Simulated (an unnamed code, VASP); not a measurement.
## LiBr in VASP and in the unnamed code

```
Li Br
1.0
     4.13987    0.00000    0.00000
    -2.06994    3.58523    0.00000
     0.00000    0.00000    6.49249
Li Br
2 2
Direct
  0.66667 0.33333 0.87688
  0.33333 0.66667 0.37688
  0.66667 0.33333 0.49812
  0.33333 0.66667 0.99812
```

Change from the starting cell: strain +0.000 along x and y, -0.030 along z, atoms carried along.

Alike in both runs: task single point; functional PBEsol; k mesh 6 × 6 × 4; occupations gaussian, width 0.05 eV; no spin polarisation.

|  | VASP | unnamed code |
| --- | --- | --- |
| version | VASP 6.6.1 | unnamed code |
| potentials or method | VASP PAW PBE potentials, release 64 (Li_sv, Br) | scalar-relativistic, plane waves, PAW |
| plane-wave cutoff (eV) | 520 | 420 |
| valence electrons in the cell | 20 | 20 |

The unnamed code gave:

| Quantity | Value |
| --- | --- |
| gap on the k mesh at the Fermi level (eV) | 4.85 |
| least direct gap on the mesh (eV) | 4.85 |
| rms of the force components (eV/Å) | 0.057 |

Question: Estimate VASP's values.

Answer: gap on the k mesh at the Fermi level (eV): 4.86; least direct gap on the mesh (eV): 4.86; rms of the force components (eV/Å): 0.058.

Atom by atom the forces differ by 0.001 eV/Å (rms over components). With one functional, cell and mesh, what is left measures potentials, basis and numerics.

Caveats: the PAW data sets were made with another functional, which shifts forces and pressure a little (VASP). A k mesh can miss the band edges.
